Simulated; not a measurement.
# Ra (Im-3m): equation of state

Aim: energy against volume of Ra in PBE, for its equilibrium volume and stiffness.

Everything below comes from runs of the program. Logs are shortened: lines on timing, memory, paths and dates and some standing lists are left out, and cuts for length are marked.

**1. The structure**

It takes space group Im-3m (No. 229, cubic). The conventional cell has a = 5.148 Å, b = 5.148 Å, c = 5.148 Å, α = 90.00°, β = 90.00°, γ = 90.00°. Around Ra (site symmetry m-3m) lie 8 Ra at 4.46 Å.

**2. Equation of state, PBE**

Potentials or basis: all-electron LAPW, scalar-relativistic.

No new run: the results of the series are fitted here.

Results:

| Property | Result |
| --- | --- |
| Equilibrium volume | 71.48 Å³/atom |
| Bulk modulus | 7.6 GPa |
| Pressure derivative of the bulk modulus | 3.2 |

Energy against volume, from the lowest point:
| volume (Å³/atom) | energy (meV/atom) |
| --- | --- |
| 65.487 | 13.28 |
| 66.852 | 7.66 |
| 68.216 | 3.66 |
| 69.580 | 1.14 |
| 70.945 | 0.00 |
| 72.309 | 0.13 |

 Zero-point motion and thermal expansion aren't in these numbers.

Cost: the PBE equation of state behind this needed 7.6 s of wall time on one thread of Intel Xeon 6975P-C (Granite Rapids). The host was shared, so the time is rough. The program was a development build.
